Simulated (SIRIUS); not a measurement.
# MoSe2 in SIRIUS: settings compared, part 2 of 4

SIRIUS 7.12.0.

### 3 Band structure, PBEsol

The input, sirius.json:

```json
{
  "control": {
    "processing_unit": "cpu",
    "std_evp_solver_name": "lapack",
    "gen_evp_solver_name": "lapack",
    "verbosity": 2,
    "print_forces": true,
    "ortho_rf": true,
    "use_second_variation": true,
    "rmt_max": 3.0,
    "num_bands_to_print": 24,
    "save_wf": true
  },
  "parameters": {
    "electronic_structure_method": "full_potential_lapwlo",
    "xc_functionals": ["XC_GGA_X_PBE_SOL", "XC_GGA_C_PBE_SOL"],
    "core_relativity": "dirac",
    "valence_relativity": "iora",
    "num_fv_states": 73,
    "smearing": "fermi_dirac",
    "smearing_width": 0.0018374661,
    "pw_cutoff": 20,
    "gk_cutoff": 3.68,
    "lmax_apw": 10,
    "lmax_rho": 8,
    "lmax_pot": 8,
    "num_mag_dims": 0,
    "auto_rmt": 0,
    "ngridk": [9, 9, 2],
    "shiftk": [0, 0, 0],
    "num_dft_iter": 80,
    "energy_tol": 1e-07,
    "density_tol": 1e-05,
    "use_symmetry": true
  },
  "settings": {"tol_ne": 1e-10},
  "iterative_solver": {"type": "exact"},
  "mixer": {"type": "anderson", "beta": 0.5, "max_history": 8},
  "unit_cell": {
    "lattice_vectors": [[6.2758994153, 0.0, 0.0], [-3.1379497077, 5.4350883253, 0.0], [0.0, 0.0, 43.2630250289]],
    "atom_types": ["Mo", "Se"],
    "atom_files": {"Mo": "Mo.json", "Se": "Se.json"},
    "atoms": {
      "Mo": [[0.3333333333, 0.6666666667, 0.85196345], [0.6666666667, 0.3333333333, 0.14803655]],
      "Se": [
        [0.6666666667, 0.3333333333, 0.77976206],
        [0.3333333333, 0.6666666667, 0.07576083],
        [0.6666666667, 0.3333333333, 0.92423917],
        [0.3333333333, 0.6666666667, 0.22023794]
      ]
    }
  }
}
```

Mo.json is that of step 2.

Se.json is that of step 2.

The input, sirius_start.json:

```json
{
  "control": {
    "processing_unit": "cpu",
    "std_evp_solver_name": "lapack",
    "gen_evp_solver_name": "lapack",
    "verbosity": 1,
    "print_forces": false,
    "ortho_rf": true,
    "use_second_variation": true,
    "rmt_max": 3.0,
    "num_bands_to_print": 24,
    "save_wf": false
  },
  "parameters": {
    "electronic_structure_method": "full_potential_lapwlo",
    "xc_functionals": ["XC_LDA_X", "XC_LDA_C_PW"],
    "core_relativity": "dirac",
    "valence_relativity": "iora",
    "num_fv_states": 73,
    "smearing": "fermi_dirac",
    "smearing_width": 0.0055123983,
    "pw_cutoff": 20,
    "gk_cutoff": 2.95,
    "lmax_apw": 10,
    "lmax_rho": 8,
    "lmax_pot": 8,
    "num_mag_dims": 0,
    "auto_rmt": 0,
    "ngridk": [4, 4, 1],
    "shiftk": [0, 0, 0],
    "num_dft_iter": 30,
    "energy_tol": 0.01,
    "density_tol": 0.05,
    "use_symmetry": true
  },
  "settings": {"tol_ne": 1e-10},
  "iterative_solver": {"type": "exact"},
  "mixer": {"type": "anderson", "beta": 0.5, "max_history": 8},
  "unit_cell": {
    "lattice_vectors": [[6.2758994153, 0.0, 0.0], [-3.1379497077, 5.4350883253, 0.0], [0.0, 0.0, 43.2630250289]],
    "atom_types": ["Mo", "Se"],
    "atom_files": {"Mo": "Mo.json", "Se": "Se.json"},
    "atoms": {
      "Mo": [[0.3333333333, 0.6666666667, 0.85196345], [0.6666666667, 0.3333333333, 0.14803655]],
      "Se": [
        [0.6666666667, 0.3333333333, 0.77976206],
        [0.3333333333, 0.6666666667, 0.07576083],
        [0.6666666667, 0.3333333333, 0.92423917],
        [0.3333333333, 0.6666666667, 0.22023794]
      ]
    }
  }
}
```

The input, sirius_bands.json:

```json
{
  "control": {
    "processing_unit": "cpu",
    "std_evp_solver_name": "lapack",
    "gen_evp_solver_name": "lapack",
    "verbosity": 2,
    "print_forces": true,
    "ortho_rf": true,
    "use_second_variation": true,
    "rmt_max": 3.0,
    "num_bands_to_print": 24,
    "save_wf": true
  },
  "parameters": {
    "electronic_structure_method": "full_potential_lapwlo",
    "xc_functionals": ["XC_GGA_X_PBE_SOL", "XC_GGA_C_PBE_SOL"],
    "core_relativity": "dirac",
    "valence_relativity": "iora",
    "num_fv_states": 73,
    "smearing": "fermi_dirac",
    "smearing_width": 0.0018374661,
    "pw_cutoff": 20,
    "gk_cutoff": 3.68,
    "lmax_apw": 10,
    "lmax_rho": 8,
    "lmax_pot": 8,
    "num_mag_dims": 0,
    "auto_rmt": 0,
    "ngridk": [9, 9, 2],
    "shiftk": [0, 0, 0],
    "num_dft_iter": 80,
    "energy_tol": 1e-07,
    "density_tol": 1e-05,
    "use_symmetry": true
  },
  "settings": {"tol_ne": 1e-10},
  "iterative_solver": {"type": "exact"},
  "mixer": {"type": "anderson", "beta": 0.5, "max_history": 8},
  "unit_cell": {
    "lattice_vectors": [[6.2758994153, 0.0, 0.0], [-3.1379497077, 5.4350883253, 0.0], [0.0, 0.0, 43.2630250289]],
    "atom_types": ["Mo", "Se"],
    "atom_files": {"Mo": "Mo.json", "Se": "Se.json"},
    "atoms": {
      "Mo": [[0.3333333333, 0.6666666667, 0.85196345], [0.6666666667, 0.3333333333, 0.14803655]],
      "Se": [
        [0.6666666667, 0.3333333333, 0.77976206],
        [0.3333333333, 0.6666666667, 0.07576083],
        [0.6666666667, 0.3333333333, 0.92423917],
        [0.3333333333, 0.6666666667, 0.22023794]
      ]
    }
  },
  "kpoints_rel": {
    "G": [0.0, 0.0, 0.0],
    "A": [0.0, 0.0, 0.5],
    "H": [0.3333333333, 0.3333333333, 0.5],
    "K": [0.3333333333, 0.3333333333, 0.0],
    "L": [0.5, 0.0, 0.5],
    "M": [0.5, 0.0, 0.0]
  },
  "kpoints_path": ["G", "M", "K", "G", "A", "L", "H", "A"]
}
```

Potentials or basis: all-electron FP-LAPW, apw+lo standard.

The run is started by

```bash
OMP_NUM_THREADS=1 sirius.scf --input=sirius_start.json --output=start.json
OMP_NUM_THREADS=1 sirius.scf --input=sirius.json --output=output.json --task=1
OMP_NUM_THREADS=1 sirius.scf --input=sirius_bands.json --output=bands_out.json --task=2
```

Standard output:

```text
[info] SIRIUS version : 7.12.0
[info] number of MPI ranks           : 1
[info] MPI grid                      : 1 1
[info] maximum number of OMP threads : 1
[fft] FFT context for density and potential
[fft] =====================================
[fft]   plane wave cutoff                     : 20
[fft]   grid size                             : 45 45 288   total : 583200
[fft]   grid limits                           : -22 22   -22 22   -143 144
[fft]   number of G-vectors within the cutoff : 198875
[fft]   number of G-shells                    : 9867
[fft] FFT context for coarse grid
[fft] =====================================
[fft]   plane wave cutoff                     : 7.36
[fft]   grid size                             : 18 18 108   total : 34992
[fft]   grid limits                           : -8 9   -8 9   -53 54
[fft]   number of G-vectors within the cutoff : 10007
[fft]   number of G-shells                    : 648
[unit cell] lattice vectors
[... 561 lines left out ...]
[ground_state] atom:    2, force:       0.0000000     -0.0000000      0.0028875
[ground_state] atom:    3, force:       0.0000000     -0.0000000      0.0022122
[ground_state] atom:    4, force:       0.0000000      0.0000000     -0.0022122
[ground_state] atom:    5, force:       0.0000000      0.0000000     -0.0028875
[ground_state] ==== contribution from density =====
[ground_state] atom:    0, force:       0.0000000      0.0000000     -0.0035549
[ground_state] atom:    1, force:       0.0000000     -0.0000000      0.0035549
[ground_state] atom:    2, force:       0.0000000     -0.0000000      0.2546652
[ground_state] atom:    3, force:       0.0000000     -0.0000000      0.2464963
[ground_state] atom:    4, force:      -0.0000000      0.0000000     -0.2464963
[ground_state] atom:    5, force:      -0.0000000     -0.0000000     -0.2546652
[ground_state] ==== contribution from Hartree potential =====
[ground_state] atom:    0, force:      -0.0000000      0.0000000      0.0043542
[ground_state] atom:    1, force:       0.0000000      0.0000000     -0.0043542
[ground_state] atom:    2, force:       0.0000000      0.0000000     -0.5504513
[ground_state] atom:    3, force:      -0.0000000      0.0000000     -0.5421611
[ground_state] atom:    4, force:       0.0000000      0.0000000      0.5421611
[ground_state] atom:    5, force:      -0.0000000     -0.0000000      0.5504513
[ground_state] ==== contribution from IBS =====
[ground_state] atom:    0, force:       0.0000000      0.0000000     -0.0007045
[ground_state] atom:    1, force:       0.0000000      0.0000000      0.0007045
[ground_state] atom:    2, force:       0.0000000     -0.0000000      0.2986736
[ground_state] atom:    3, force:       0.0000000     -0.0000000      0.2978770
[ground_state] atom:    4, force:       0.0000000      0.0000000     -0.2978770
[ground_state] atom:    5, force:       0.0000000      0.0000000     -0.2986736
```

Wall time 45 min (1 thread of Arm Neoverse V2, shared host); peak memory 1.6 GiB.

What came out:

```yaml
Free_energy: -484616.0112 eV
Largest_force: 0.148 eV/Å
Band_gap_on_the_k_mesh: 1.28 eV, indirect (least direct gap 1.40 eV)
Band_gap_along_the_path: 1.28 eV, indirect (least direct gap 1.40 eV)
All_electrons_inside_the_program's_atomic_spheres: Mo 39.97; Se 32.19 (radii Mo 2.42, Se 2.28 bohr)
```

Forces in eV/Å, atoms in the order of the input:
```
Mo   0.000  0.000  0.005
Mo   0.000  0.000 -0.005
Se   0.000  0.000  0.148
Se   0.000  0.000  0.114
Se   0.000  0.000 -0.114
Se   0.000  0.000 -0.148
```

Levels at the corners of the path, in eV from the valence-band top:
| point | band 55 | band 56 | band 57 | band 58 | band 59 | band 60 | band 61 | band 62 |
| --- | --- | --- | --- | --- | --- | --- | --- | --- |
| Γ | -1.34 | -1.34 | -0.48 | 0.00 | 2.69 | 2.69 | 2.71 | 2.71 |
| M | -0.88 | -0.86 | -0.83 | -0.82 | 1.71 | 1.73 | 2.10 | 2.21 |
| K | -2.19 | -2.19 | -0.19 | -0.13 | 1.28 | 1.28 | 2.29 | 2.66 |
| Γ | -1.34 | -1.34 | -0.48 | 0.00 | 2.69 | 2.69 | 2.71 | 2.71 |
| A | -1.34 | -1.34 | -0.48 | 0.00 | 2.69 | 2.69 | 2.71 | 2.71 |
| L | -0.88 | -0.86 | -0.83 | -0.82 | 1.71 | 1.73 | 2.10 | 2.21 |
| H | -2.19 | -2.19 | -0.19 | -0.13 | 1.28 | 1.28 | 2.29 | 2.66 |
| A | -1.34 | -1.34 | -0.48 | 0.00 | 2.69 | 2.69 | 2.71 | 2.71 |

### 4 Equation of state, LDA, 34.26 Å³/atom (volume scaled by 0.94)

Edit sirius.json of step 3 so:

```diff
@@ -6,3 +6,3 @@
     "verbosity": 2,
-    "print_forces": true,
+    "print_forces": false,
     "ortho_rf": true,
@@ -15,6 +15,6 @@
     "electronic_structure_method": "full_potential_lapwlo",
-    "xc_functionals": ["XC_GGA_X_PBE_SOL", "XC_GGA_C_PBE_SOL"],
+    "xc_functionals": ["XC_LDA_X", "XC_LDA_C_PW"],
     "core_relativity": "dirac",
     "valence_relativity": "iora",
-    "num_fv_states": 73,
+    "num_fv_states": 77,
     "smearing": "fermi_dirac",
@@ -22,3 +22,3 @@
     "pw_cutoff": 20,
-    "gk_cutoff": 3.68,
+    "gk_cutoff": 3.77,
     "lmax_apw": 10,
@@ -28,3 +28,3 @@
     "auto_rmt": 0,
-    "ngridk": [9, 9, 2],
+    "ngridk": [6, 6, 1],
     "shiftk": [0, 0, 0],
@@ -39,3 +39,3 @@
   "unit_cell": {
-    "lattice_vectors": [[6.2758994153, 0.0, 0.0], [-3.1379497077, 5.4350883253, 0.0], [0.0, 0.0, 43.2630250289]],
+    "lattice_vectors": [[6.1477838869, 0.0, 0.0], [-3.0738919435, 5.3241370232, 0.0], [0.0, 0.0, 42.3798583392]],
     "atom_types": ["Mo", "Se"],
```

Changes to Mo.json since step 3:

```diff
@@ -6,3 +6,3 @@
   "rmin": 1e-06,
-  "rmt": 2.42,
+  "rmt": 2.37,
   "nrmt": 800,
@@ -29,3 +29,3 @@
       "l": 0,
-      "basis": [{"enu": -0.04, "dme": 0, "n": 0, "auto": 0}, {"enu": 2.6921, "dme": 0, "n": 0, "auto": 0}]
+      "basis": [{"enu": -0.04, "dme": 0, "n": 0, "auto": 0}, {"enu": 2.8085, "dme": 0, "n": 0, "auto": 0}]
     },
@@ -42,3 +42,3 @@
       "l": 1,
-      "basis": [{"enu": -0.04, "dme": 0, "n": 0, "auto": 0}, {"enu": 3.1019, "dme": 0, "n": 0, "auto": 0}]
+      "basis": [{"enu": -0.04, "dme": 0, "n": 0, "auto": 0}, {"enu": 3.2358, "dme": 0, "n": 0, "auto": 0}]
     },
@@ -48,3 +48,3 @@
       "l": 2,
-      "basis": [{"enu": -0.04, "dme": 0, "n": 0, "auto": 0}, {"enu": 2.6238, "dme": 0, "n": 0, "auto": 0}]
+      "basis": [{"enu": -0.04, "dme": 0, "n": 0, "auto": 0}, {"enu": 2.7373, "dme": 0, "n": 0, "auto": 0}]
     },
@@ -53,3 +53,3 @@
       "l": 3,
-      "basis": [{"enu": -0.04, "dme": 0, "n": 0, "auto": 0}, {"enu": 2.9311, "dme": 0, "n": 0, "auto": 0}]
+      "basis": [{"enu": -0.04, "dme": 0, "n": 0, "auto": 0}, {"enu": 3.0578, "dme": 0, "n": 0, "auto": 0}]
     }
```

Changes to Se.json since step 3:

```diff
@@ -6,6 +6,6 @@
   "rmin": 1e-06,
-  "rmt": 2.28,
+  "rmt": 2.23,
   "nrmt": 800,
   "rinf": 13.6,
-  "core": "1s2s2p3s",
+  "core": "1s2s2p",
   "valence": [
@@ -28,3 +28,7 @@
       "l": 0,
-      "basis": [{"enu": -0.1883, "dme": 0, "n": 0, "auto": 0}, {"enu": 2.1201, "dme": 0, "n": 0, "auto": 0}]
+      "basis": [{"enu": -7.5918, "dme": 0, "n": 3, "auto": 1}, {"enu": -7.5918, "dme": 1, "n": 3, "auto": 1}]
+    },
+    {
+      "l": 0,
+      "basis": [{"enu": -0.1883, "dme": 0, "n": 0, "auto": 0}, {"enu": 2.2247, "dme": 0, "n": 0, "auto": 0}]
     },
@@ -41,3 +45,3 @@
       "l": 1,
-      "basis": [{"enu": -0.04, "dme": 0, "n": 0, "auto": 0}, {"enu": 3.4996, "dme": 0, "n": 0, "auto": 0}]
+      "basis": [{"enu": -0.04, "dme": 0, "n": 0, "auto": 0}, {"enu": 3.6601, "dme": 0, "n": 0, "auto": 0}]
     },
@@ -54,9 +58,6 @@
       "l": 2,
-      "basis": [{"enu": -0.04, "dme": 0, "n": 0, "auto": 0}, {"enu": 3.9612, "dme": 0, "n": 0, "auto": 0}]
+      "basis": [{"enu": -0.04, "dme": 0, "n": 0, "auto": 0}, {"enu": 4.1427, "dme": 0, "n": 0, "auto": 0}]
     },
     {"l": 3, "basis": [{"enu": -0.04, "dme": 0, "n": 0, "auto": 0}, {"enu": -0.04, "dme": 1, "n": 0, "auto": 0}]},
-    {
-      "l": 3,
-      "basis": [{"enu": -0.04, "dme": 0, "n": 0, "auto": 0}, {"enu": 3.3072, "dme": 0, "n": 0, "auto": 0}]
-    }
+    {"l": 3, "basis": [{"enu": -0.04, "dme": 0, "n": 0, "auto": 0}, {"enu": 3.459, "dme": 0, "n": 0, "auto": 0}]}
   ],
```

Edit sirius_start.json of step 3 so:

```diff
@@ -18,3 +18,3 @@
     "valence_relativity": "iora",
-    "num_fv_states": 73,
+    "num_fv_states": 77,
     "smearing": "fermi_dirac",
@@ -22,3 +22,3 @@
     "pw_cutoff": 20,
-    "gk_cutoff": 2.95,
+    "gk_cutoff": 3.01,
     "lmax_apw": 10,
@@ -28,3 +28,3 @@
     "auto_rmt": 0,
-    "ngridk": [4, 4, 1],
+    "ngridk": [2, 2, 1],
     "shiftk": [0, 0, 0],
@@ -39,3 +39,3 @@
   "unit_cell": {
-    "lattice_vectors": [[6.2758994153, 0.0, 0.0], [-3.1379497077, 5.4350883253, 0.0], [0.0, 0.0, 43.2630250289]],
+    "lattice_vectors": [[6.1477838869, 0.0, 0.0], [-3.0738919435, 5.3241370232, 0.0], [0.0, 0.0, 42.3798583392]],
     "atom_types": ["Mo", "Se"],
```

The run is started by

```bash
OMP_NUM_THREADS=2 sirius.scf --input=sirius_start.json --output=start.json
OMP_NUM_THREADS=2 sirius.scf --input=sirius.json --output=output.json --task=1
```

It took 6.5 min on 2 threads of Arm Neoverse V1, shared host; peak memory 1.2 GiB.

The run converged. Its results:

```yaml
Free_energy: -484343.5272 eV
Band_gap_on_the_k_mesh: 1.34 eV, indirect (least direct gap 1.53 eV)
All_electrons_inside_the_program's_atomic_spheres: Mo 39.92; Se 32.10 (radii Mo 2.37, Se 2.23 bohr)
```

### 5 Equation of state, LDA, 34.99 Å³/atom (volume scaled by 0.96)

Edit sirius.json of step 4 so:

```diff
@@ -39,3 +39,3 @@
   "unit_cell": {
-    "lattice_vectors": [[6.1477838869, 0.0, 0.0], [-3.0738919435, 5.3241370232, 0.0], [0.0, 0.0, 42.3798583392]],
+    "lattice_vectors": [[6.1910795662, 0.0, 0.0], [-3.0955397832, 5.3616321811, 0.0], [0.0, 0.0, 42.6783178793]],
     "atom_types": ["Mo", "Se"],
```

Mo.json is that of step 4.

Se.json is that of step 4.

Edit sirius_start.json of step 4 so:

```diff
@@ -39,3 +39,3 @@
   "unit_cell": {
-    "lattice_vectors": [[6.1477838869, 0.0, 0.0], [-3.0738919435, 5.3241370232, 0.0], [0.0, 0.0, 42.3798583392]],
+    "lattice_vectors": [[6.1910795662, 0.0, 0.0], [-3.0955397832, 5.3616321811, 0.0], [0.0, 0.0, 42.6783178793]],
     "atom_types": ["Mo", "Se"],
```

The run is started by

```bash
OMP_NUM_THREADS=2 sirius.scf --input=sirius_start.json --output=start.json
OMP_NUM_THREADS=2 sirius.scf --input=sirius.json --output=output.json --task=1
```

Wall time 7.6 min (2 threads of Arm Neoverse V1, shared host); peak memory 1.2 GiB.

It converged, with:

```yaml
Free_energy: -484343.5437 eV
Band_gap_on_the_k_mesh: 1.31 eV, indirect (least direct gap 1.48 eV)
All_electrons_inside_the_program's_atomic_spheres: Mo 39.88; Se 32.08 (radii Mo 2.37, Se 2.23 bohr)
```

[end of part 2 of 4]
